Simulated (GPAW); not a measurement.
Crystal: MgSi.

```
Si Mg
1.0
     2.90839    0.00000    0.00000
     0.00000    2.90839    0.00000
     0.00000    0.00000    4.10343
Si Mg
1 1
Direct
  0.50000 0.50000 0.50000
  0.00000 0.00000 0.00000
```

The cell comes from a database or a generator and needn't be the stable form of this composition.

| Item | Value |
| --- | --- |
| Program | GPAW 26.7.0 |
| Task | relaxation of cell and atoms |
| Functional | BLYP |
| Dispersion | D3(BJ) |
| Potentials or basis | PAW data sets generated in the run's folder for this functional |
| Cutoff | 800 eV |
| Basis | pw |
| k mesh | 9 × 9 × 7 |
| Occupations | fermi-dirac, width 0.05 eV |
| Spin | no spin polarisation |

At the start: pressure -4.5 GPa; volume 17.35 Å³/atom.

Q: Where does the relaxation end?

A: Over 8 steps the energy falls by 38.4 meV/atom and the volume is 16.32 Å³/atom (-6.0 %); space group P4/mmm (No. 123, to 0.05 Å).

Step by step:
```csv
step,energy change (eV),largest force (eV/Å),pressure (GPa),volume (Å³)
1,0.0000,0.0000,-4.49,34.71
2,-0.0169,0.0000,-3.95,34.35
3,-0.0707,0.0000,1.40,31.79
4,-0.0719,0.0000,0.81,32.04
5,-0.0732,0.0000,0.36,32.26
6,-0.0756,0.0000,-0.23,32.63
7,-0.0767,0.0000,-0.28,32.74
8,-0.0768,0.0000,-0.09,32.64
```

Final structure:
```yaml
crystal:
  lattice:
    - [2.92342, 0.00000, 0.00000]
    - [0.00000, 2.92342, 0.00000]
    - [0.00000, 0.00000, 3.81959]
  atoms:
    - { symbol: Si, position: [0.50000, 0.50000, 0.50000] }
    - { symbol: Mg, position: [0.00000, 0.00000, 0.00000] }
```

Caveat: the real-space grid changes only in steps as the cell moves; pairwise dispersion overbinds metals, which lowers pressure and volume.

The BLYP+D3(BJ) cell relaxation behind this (2 atoms in its input) needed 2.3 min of wall time on one thread of Arm Neoverse V1. The host was shared with other jobs, which can slow a run.
